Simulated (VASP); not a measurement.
# Sr3SnO (Pm-3m) in VASP: a series of runs, part 2 of 2

VASP 6.6.1. Earlier steps stand in the parts before.

## 3. Band structure, RPBE

INCAR

```
PREC     = Accurate       # precision mode
ENCUT    = 520            # plane-wave cutoff, eV
EDIFF    = 1E-7           # SCF threshold, eV
ISMEAR   = -1             # smearing method
SIGMA    = 0.05           # smearing width, eV
LREAL    = False          # projectors in reciprocal space
LASPH    = True           # aspherical terms in the spheres
NELM     = 80             # most SCF steps
ALGO     = Normal         # electronic algorithm
ISIF     = 2              # what is computed and relaxed
LWAVE    = False          # write WAVECAR
LCHARG   = False          # write CHGCAR
GGA      = RP             # functional
```

KPOINTS

```
Automatic mesh
0
Gamma
  5 5 5
```

POSCAR

```
Sr3SnO
1.0
    5.1200000000      0.0000000000      0.0000000000
    0.0000000000      5.1200000000      0.0000000000
    0.0000000000      0.0000000000      5.1200000000
Sn Sr O
1 3 1
Direct
    0.0000000000      0.0000000000      0.0000000000
    0.5000000000      0.5000000000      0.0000000000
    0.5000000000      0.0000000000      0.5000000000
    0.0000000000      0.5000000000      0.5000000000
    0.5000000000      0.5000000000      0.5000000000
```

KPOINTS_OPT

```
path GXMGRX,MR
15
line-mode
reciprocal
 0.0000000000  0.0000000000  0.0000000000  G
 0.0000000000  0.5000000000  0.0000000000  X

 0.0000000000  0.5000000000  0.0000000000  X
 0.5000000000  0.5000000000  0.0000000000  M

 0.5000000000  0.5000000000  0.0000000000  M
 0.0000000000  0.0000000000  0.0000000000  G

 0.0000000000  0.0000000000  0.0000000000  G
 0.5000000000  0.5000000000  0.5000000000  R

 0.5000000000  0.5000000000  0.5000000000  R
 0.0000000000  0.5000000000  0.0000000000  X

 0.5000000000  0.5000000000  0.0000000000  M
 0.5000000000  0.5000000000  0.5000000000  R
```

Potentials or basis: VASP PAW PBE potentials, release 64 (Sn_d, Sr_sv, O).

The run is started by

```bash
$ cat potpaw_PBE.64/Sn_d/POTCAR potpaw_PBE.64/Sr_sv/POTCAR potpaw_PBE.64/O/POTCAR > POTCAR
$ mpirun -np 1 vasp_std > vasp.out
```

OUTCAR:

```text
PREC = Accurate
   ENCUT = 520
   EDIFF = 1E-7
   ISMEAR = -1
   LREAL = False
   LASPH = True
   NELM = 80
   ISIF = 2
   GGA = RP

 ion  position               nearest neighbor table
   1  0.000  0.000  0.000-   2 3.62   3 3.62   4 3.62   3 3.62   4 3.62   2 3.62   4 3.62   4 3.62
                             2 3.62   3 3.62   3 3.62   2 3.62
   2  0.500  0.500  0.000-   5 2.56   5 2.56   4 3.62   1 3.62   3 3.62   4 3.62   3 3.62   1 3.62
                             3 3.62   3 3.62   1 3.62   4 3.62   4 3.62   1 3.62
   3  0.500  0.000  0.500-   5 2.56   5 2.56   4 3.62   1 3.62   1 3.62   2 3.62   2 3.62   4 3.62
                             2 3.62   2 3.62   1 3.62   4 3.62   1 3.62   4 3.62
   4  0.000  0.500  0.500-   5 2.56   5 2.56   3 3.62   1 3.62   1 3.62   2 3.62   1 3.62   3 3.62
                             1 3.62   2 3.62   3 3.62   2 3.62   2 3.62   3 3.62
   5  0.500  0.500  0.500-   2 2.56   3 2.56   4 2.56   2 2.56   3 2.56   4 2.56

  LATTYP: Found a simple cubic cell.
 ALAT       =     5.1200000000

  Lattice vectors:

 A1 = (   5.1200000000,   0.0000000000,   0.0000000000)
 A2 = (   0.0000000000,   5.1200000000,   0.0000000000)
 A3 = (   0.0000000000,   0.0000000000,   5.1200000000)

Analysis of symmetry for initial positions (statically):
=====================================================================
 Subroutine PRICEL returns:
 Original cell was already a primitive cell.

 Routine SETGRP: Setting up the symmetry group for a
 simple cubic supercell.

 Subroutine GETGRP returns: Found 48 space group operations
 (whereof 48 operations were pure point group operations)
 out of a pool of 48 trial point group operations.

The static configuration has the point symmetry O_h .

Analysis of symmetry for dynamics (positions and initial velocities):
=====================================================================
 Subroutine PRICEL returns:
 Original cell was already a primitive cell.

 Routine SETGRP: Setting up the symmetry group for a
 simple cubic supercell.

 Subroutine GETGRP returns: Found 48 space group operations
 (whereof 48 operations were pure point group operations)
 out of a pool of 48 trial point group operations.

The dynamic configuration has the point symmetry O_h .

 Subroutine INISYM returns: Found 48 space group operations
 (whereof 48 operations are pure point group operations),
 and found     1 'primitive' translations

----------------------------------------------------------------------------------------

                                     Primitive cell

  volume of cell :     134.2177

  direct lattice vectors                    reciprocal lattice vectors
     5.120000000  0.000000000  0.000000000     0.195312500  0.000000000  0.000000000
     0.000000000  5.120000000  0.000000000     0.000000000  0.195312500  0.000000000
     0.000000000  0.000000000  5.120000000     0.000000000  0.000000000  0.195312500

  length of vectors
     5.120000000  5.120000000  5.120000000     0.195312500  0.195312500  0.195312500

  position of ions in fractional coordinates (direct lattice)
     0.000000000  0.000000000  0.000000000
     0.500000000  0.500000000  0.000000000
     0.500000000  0.000000000  0.500000000
     0.000000000  0.500000000  0.500000000
     0.500000000  0.500000000  0.500000000

[... 37 lines left out ...]
  0.200000  0.000000  0.000000      6.000000
  0.400000  0.000000  0.000000      6.000000
  0.200000  0.200000  0.000000     12.000000
  0.400000  0.200000  0.000000     24.000000
  0.400000  0.400000  0.000000     12.000000
  0.200000  0.200000  0.200000      8.000000
  0.400000  0.200000  0.200000     24.000000
  0.400000  0.400000  0.200000     24.000000
  0.400000  0.400000  0.400000      8.000000
   k-points           NKPTS =     10   k-points in BZ     NKDIM =     10   number of bands    NBANDS=     30
   number of dos      NEDOS =    301   number of ions     NIONS =      5
   total plane-waves  NPLWV =  64000
   dimension x,y,z NGX =    40 NGY =   40 NGZ =   40
   dimension x,y,z NGXF=    80 NGYF=   80 NGZF=   80
   ions per type =               1   3   1
   NGX,Y,Z   is equivalent  to a cutoff of  12.99, 12.99, 12.99 a.u.
   NGXF,Y,Z  is equivalent  to a cutoff of  25.98, 25.98, 25.98 a.u.
 SYSTEM =  unknown system
   PREC   = accura    normal or accurate (medium, high low for compatibility)
   ISTART =      0    job   : 0-new  1-cont  2-samecut
   ICHARG =      2    charge: 1-file 2-atom 10-const
   ISPIN  =      1    spin polarized calculation?
   LNONCOLLINEAR =      F non collinear calculations
   LSORBIT =      F    spin-orbit coupling
   LASPH  =      T    aspherical Exc in radial PAW
   ENCUT  =  520.0 eV  38.22 Ry    6.18 a.u.   9.52  9.52  9.52*2*pi/ulx,y,z
   NELM   =     80;   NELMIN=  2; NELMDL= -5     # of ELM steps
   EDIFF  = 0.1E-06   stopping-criterion for ELM
   LREAL  =      F    real-space projection
   EDIFFG = 0.1E-05   stopping-criterion for IOM
   NSW    =      0    number of steps for IOM
   IBRION =     -1    ionic relax: 0-MD 1-quasi-New 2-CG
   NFREE  =      0    steps in history (QN), initial steepest desc. (CG)
   ISIF   =      2    stress and relaxation
   ISYM   =      2    0-nonsym 1-usesym 2-fastsym
   POTIM  = 0.5000    time-step for ionic-motion
   TEBEG  =    0.0;   TEEND  =   0.0 temperature during run
   PSTRESS=    0.0 pullay stress
   NELECT =      50.0000    total number of electrons
   NUPDOWN=      -1.0000    fix difference up-down
   EMIN   =  10.00;   EMAX   =-10.00  energy-range for DOS
   EFERMI =   0.00;   METHOD = LEGACY
   ISMEAR =    -1;   SIGMA  =   0.05  broadening in eV -4-tet -1-fermi 0-gaus
   EFERMI_NEDOS =   21; number of points for ismear=-14 and -15
   IALGO  =     38    algorithm
   IMIX   =      4    mixing-type and parameters
     AMIX     =   0.40;   BMIX     =  1.00
     AMIX_MAG =   1.60;   BMIX_MAG =  1.00
  volume/ion in A,a.u.               =      26.84       181.15
  Fermi-wavevector in a.u.,A,eV,Ry     =   1.177954  2.226010 18.879102  1.387575
  Thomas-Fermi vector in A             =   2.314291
   LORBIT       =      0    0 simple, 1 ext, 2 COOP (PROOUT), +10 PAW based schemes
   GGA     = RP    functional components
   LHFCALC =     F    Hartree Fock is set to
   AEXX    =    0.0000 exact exchange contribution
   IVDW    =     0    specifies the selected vdW correction
   LEPSILON=     F    determine dielectric tensor
   LRPA    =     F    only Hartree local field effects (RPA)
 non-spin polarized calculation
  energy-cutoff  :      520.00
  volume of cell :      134.22
 maximum number of plane-waves:      3695
 NGX is ok and might be reduce to    40
   NGX = 19   NGY = 19   NGZ = 19

 number of electron      50.0000010 magnetization

 Free energy of the ion-electron system (eV)
  ---------------------------------------------------
  ext. energy  EPLUGINS =         0.00000000
  ---------------------------------------------------
  free energy    TOTEN  =       -19.62271428 eV

  energy without entropy =      -19.62021739  energy(sigma->0) =      -19.62146583

 E-fermi :   4.6071     XC(G=0):  -9.1933

 val. band max:        4.4346400287   @ k =   0.0000   0.0000   0.0000
 cond. band min:       4.6580740321   @ k =   0.0000   0.0000   0.0000
 fundamental gap:      0.2234340034
 Fermi energy:         4.6071390959

 k-point     1 :       0.0000    0.0000    0.0000
  band No.  band energies     occupation
      1     -31.4277      2.00000
      2     -31.3027      2.00000
      3     -31.3027      2.00000
      4     -15.9310      2.00000
      5     -15.9310      2.00000
      6     -15.9310      2.00000
[... 319 lines left out ...]
     29       7.2905      0.00000
     30       7.2905      0.00000

------------------------ aborting loop because EDIFF is reached ----------------------------------------

  FORCE on cell =-STRESS in cart. coord.  units (eV):
  Direction    XX          YY          ZZ          XY          YZ          ZX
  --------------------------------------------------------------------------------------
  -------------------------------------------------------------------------------------
  Total        2.9111943      2.9111943      2.9111943     -0.0000000      0.0000000      0.0000000
  in kB       34.7513668     34.7513668     34.7513668     -0.0000000      0.0000000      0.0000000
  external PRESSURE =      34.7513668 kB  Pullay stress =       0.0000000 kB

 VOLUME and BASIS-vectors are now :
 -----------------------------------------------------------------------------
  energy-cutoff  :      520.00
  volume of cell :      134.22
      direct lattice vectors                 reciprocal lattice vectors
     5.120000000  0.000000000  0.000000000     0.195312500  0.000000000  0.000000000
     0.000000000  5.120000000  0.000000000     0.000000000  0.195312500  0.000000000
     0.000000000  0.000000000  5.120000000     0.000000000  0.000000000  0.195312500

 POSITION                                       TOTAL-FORCE (eV/Angst)
 -----------------------------------------------------------------------------------
      0.00000      0.00000      0.00000         0.000000      0.000000      0.000000
      2.56000      2.56000      0.00000         0.000000      0.000000      0.000000
      2.56000      0.00000      2.56000         0.000000      0.000000      0.000000
      0.00000      2.56000      2.56000         0.000000      0.000000      0.000000
      2.56000      2.56000      2.56000         0.000000      0.000000      0.000000
 -----------------------------------------------------------------------------------
    total drift:                                0.000000      0.000000     -0.000000

  FREE ENERGIE OF THE ION-ELECTRON SYSTEM (eV)
  ---------------------------------------------------
  free  energy   TOTEN  =       -19.6227142822 eV

  energy  without entropy=      -19.6202173859  energy(sigma->0) =      -19.62146583
```

It took 2.4 min on 1 thread of AMD EPYC 9R45 (Zen 5), shared host; peak memory 0.24 GiB.

Results:

| Quantity | Value |
| --- | --- |
| Free energy | -19.6227 eV |
| Pressure | 3.5 GPa |
| Band gap along the path | none (metal or under the smearing width) |

Levels at the corners of the path, in eV from the Fermi level:
```csv
point,band 23,band 24,band 25,band 26,band 27,band 28
Γ,-0.17,-0.17,0.05,0.05,0.05,0.62
X,-2.92,-0.88,-0.88,1.10,1.16,2.30
X,-2.92,-0.88,-0.88,1.10,1.16,2.30
M,-2.03,-2.03,-1.19,1.68,2.27,2.27
M,-2.03,-2.03,-1.19,1.68,2.27,2.27
Γ,-0.17,-0.17,0.05,0.05,0.05,0.62
Γ,-0.17,-0.17,0.05,0.05,0.05,0.62
R,-1.12,-1.12,-1.12,0.90,0.90,0.90
R,-1.12,-1.12,-1.12,0.90,0.90,0.90
X,-2.92,-0.88,-0.88,1.10,1.16,2.30
M,-2.03,-2.03,-1.19,1.68,2.27,2.27
R,-1.12,-1.12,-1.12,0.90,0.90,0.90
```

Caveat: the PAW data sets were made with another functional, which shifts forces and pressure a little; spin-orbit coupling is left out, which moves the levels of the heavy elements.

## 4. Band structure, BLYP

POSCAR is that of step 3.

INCAR.step1

```
PREC = Accurate
ENCUT = 520
EDIFF = 1E-7
ISMEAR = -1
SIGMA = 0.05
LREAL = False
LASPH = True
NELM = 60
ALGO = Normal
ISIF = 2
LWAVE = False
LCHARG = True
GGA = B5
ALDAX = 1.0
AGGAX = 1.0
AGGAC = 1.0
ALDAC = 0.0
NBANDS = 33
```

KPOINTS.step1

```
Automatic mesh
0
Gamma
  5 5 5
```

INCAR.step2

```
PREC = Accurate
ENCUT = 520
EDIFF = 1E-7
ISMEAR = 0
SIGMA = 0.05
LREAL = False
LASPH = True
NELM = 60
ALGO = Normal
ISIF = 2
LWAVE = False
LCHARG = False
GGA = B5
ALDAX = 1.0
AGGAX = 1.0
AGGAC = 1.0
ALDAC = 0.0
NBANDS = 33
ICHARG = 11
```

KPOINTS.step2

```
path GXMGRX,MR
20
line-mode
reciprocal
 0.0000000000  0.0000000000  0.0000000000  G
 0.0000000000  0.5000000000  0.0000000000  X

 0.0000000000  0.5000000000  0.0000000000  X
 0.5000000000  0.5000000000  0.0000000000  M

 0.5000000000  0.5000000000  0.0000000000  M
 0.0000000000  0.0000000000  0.0000000000  G

 0.0000000000  0.0000000000  0.0000000000  G
 0.5000000000  0.5000000000  0.5000000000  R

 0.5000000000  0.5000000000  0.5000000000  R
 0.0000000000  0.5000000000  0.0000000000  X

 0.5000000000  0.5000000000  0.0000000000  M
 0.5000000000  0.5000000000  0.5000000000  R
```

The run is started by

```bash
$ cat potpaw_PBE.64/Sn_d/POTCAR potpaw_PBE.64/Sr_sv/POTCAR potpaw_PBE.64/O/POTCAR > POTCAR
$ cp INCAR.step1 INCAR
$ cp KPOINTS.step1 KPOINTS
$ mpirun -np 1 vasp_std > vasp.out
$ cp INCAR.step2 INCAR
$ cp KPOINTS.step2 KPOINTS
$ mpirun -np 1 vasp_std > vasp.out
```

Wall time 4.1 min (1 thread of AMD EPYC 9R45 (Zen 5), shared host); peak memory 0.56 GiB.

It converged, with:

```
Band gap along the path : none (metal or under the smearing width)
```

Levels at the corners of the path, in eV from the Fermi level:
```tsv
point	band 21	band 22	band 23	band 24	band 25	band 26	band 27	band 28	band 29	band 30
Γ	-3.67	-3.67	-0.15	-0.15	0.04	0.04	0.04	0.52	0.52	0.52
X	-3.80	-3.80	-2.89	-0.91	-0.91	1.02	1.16	2.29	2.35	2.62
X	-3.80	-3.80	-2.89	-0.91	-0.91	1.02	1.16	2.29	2.35	2.62
M	-4.94	-3.93	-2.00	-2.00	-1.24	1.69	2.14	2.14	2.24	2.24
M	-4.94	-3.93	-2.00	-2.00	-1.24	1.69	2.14	2.14	2.24	2.24
Γ	-3.67	-3.67	-0.15	-0.15	0.04	0.04	0.04	0.52	0.52	0.52
Γ	-3.67	-3.67	-0.15	-0.15	0.04	0.04	0.04	0.52	0.52	0.52
R	-5.08	-5.08	-1.05	-1.05	-1.05	0.84	0.84	0.84	2.67	2.67
R	-5.08	-5.08	-1.05	-1.05	-1.05	0.84	0.84	0.84	2.67	2.67
X	-3.80	-3.80	-2.89	-0.91	-0.91	1.02	1.16	2.29	2.35	2.62
M	-4.94	-3.93	-2.00	-2.00	-1.24	1.69	2.14	2.14	2.24	2.24
R	-5.08	-5.08	-1.05	-1.05	-1.05	0.84	0.84	0.84	2.67	2.67
```

Caveat: the log is that of the step along the path at fixed density, whose energy, stress, charges and moments have no meaning; the PAW data sets were made with another functional, which shifts forces and pressure a little; spin-orbit coupling is left out, which moves the levels of the heavy elements.

## 5. Band structure, PW91

POSCAR is that of step 4.

INCAR.step1

```
SYSTEM = Sr3SnO
ALGO = Normal ; EDIFF = 1E-6
ENCUT = 520 ; GGA = 91
ISIF = 2 ; ISMEAR = -1
LASPH = .TRUE. ; LCHARG = .TRUE.
LREAL = .FALSE. ; LWAVE = .FALSE.
NBANDS = 33 ; NELM = 100
PREC = Accurate ; SIGMA = 0.05
```

KPOINTS.step1

```
k-points
0
G
  5 5 5
  0 0 0
```

INCAR.step2

```
SYSTEM = Sr3SnO
ALGO = Normal ; EDIFF = 1E-6
ENCUT = 520 ; GGA = 91
ICHARG = 11 ; ISIF = 2
ISMEAR = 0 ; LASPH = .TRUE.
LCHARG = .FALSE. ; LREAL = .FALSE.
LWAVE = .FALSE. ; NBANDS = 33
NELM = 100 ; PREC = Accurate
SIGMA = 0.05
```

KPOINTS.step2: that of step 4 with these lines changed.

```diff
@@ -1,3 +1,3 @@
 path GXMGRX,MR
-20
+15
 line-mode
```

The run is started by

```bash
$ cat potpaw_PBE.64/Sn_d/POTCAR potpaw_PBE.64/Sr_sv/POTCAR potpaw_PBE.64/O/POTCAR > POTCAR
$ cp INCAR.step1 INCAR
$ cp KPOINTS.step1 KPOINTS
$ mpirun -np 1 vasp_std > vasp.out
$ cp INCAR.step2 INCAR
$ cp KPOINTS.step2 KPOINTS
$ mpirun -np 1 vasp_std > vasp.out
```

It took 2.7 min on 1 thread of AMD EPYC 9R45 (Zen 5), shared host; peak memory 0.46 GiB.

It converged, with:

```
Band gap along the path : none (metal or under the smearing width)
```

Levels at the corners of the path, in eV from the Fermi level:
```
point  band 22  band 23  band 24  band 25  band 26  band 27  band 28  band 29
    Γ    -3.55    -0.19    -0.19     0.06     0.06     0.06     0.54     0.54
    X    -3.68    -2.93    -0.89    -0.89     1.06     1.10     2.26     2.38
    X    -3.68    -2.93    -0.89    -0.89     1.06     1.10     2.26     2.38
    M    -3.82    -2.02    -2.02    -1.19     1.63     2.20     2.20     2.24
    M    -3.82    -2.02    -2.02    -1.19     1.63     2.20     2.20     2.24
    Γ    -3.55    -0.19    -0.19     0.06     0.06     0.06     0.54     0.54
    Γ    -3.55    -0.19    -0.19     0.06     0.06     0.06     0.54     0.54
    R    -4.98    -1.09    -1.09    -1.09     0.84     0.84     0.84     2.78
    R    -4.98    -1.09    -1.09    -1.09     0.84     0.84     0.84     2.78
    X    -3.68    -2.93    -0.89    -0.89     1.06     1.10     2.26     2.38
    M    -3.82    -2.02    -2.02    -1.19     1.63     2.20     2.20     2.24
    R    -4.98    -1.09    -1.09    -1.09     0.84     0.84     0.84     2.78
```

Caveat: the log is that of the step along the path at fixed density, whose energy, stress, charges and moments have no meaning; the PAW data sets were made with another functional, which shifts forces and pressure a little; spin-orbit coupling is left out, which moves the levels of the heavy elements.

## 6. The reference run

An earlier run on the cell as given: functional PBE; potentials or basis VASP PAW PBE potentials, release 64 (Sn_d, Sr_sv, O); cutoff 520 eV; k mesh 5 × 5 × 5; occupations fermi-dirac, width 0.05 eV; no spin polarisation.

- Pressure: 1.6 GPa
- Band gap on the k mesh: none (metal or under the smearing width)

## 7. Overview

```tsv
task	level	pressure (GPa)
band structure	revTPSS	0.6
band structure	RPBE	3.5
band structure	BLYP	-
band structure	PW91	-
single point	PBE	1.6
```

Alike in all rows: potentials or basis VASP PAW PBE potentials, release 64 (Sn_d, Sr_sv, O); no spin polarisation; cell as given; k mesh 5 × 5 × 5; cutoff (eV) 520; smearing fermi-dirac 0.05 eV.

The pressure there spans 0.6 GPa (revTPSS) to 3.5 GPa (RPBE); a positive pressure means that this level wants a larger cell, a negative one a smaller.

Caveats: the PAW data sets were made with another functional, which shifts forces and pressure a little (some runs); spin-orbit coupling is left out, which moves the levels of the heavy elements (some runs).

Absolute energies hang on the potentials; compare differences alone.
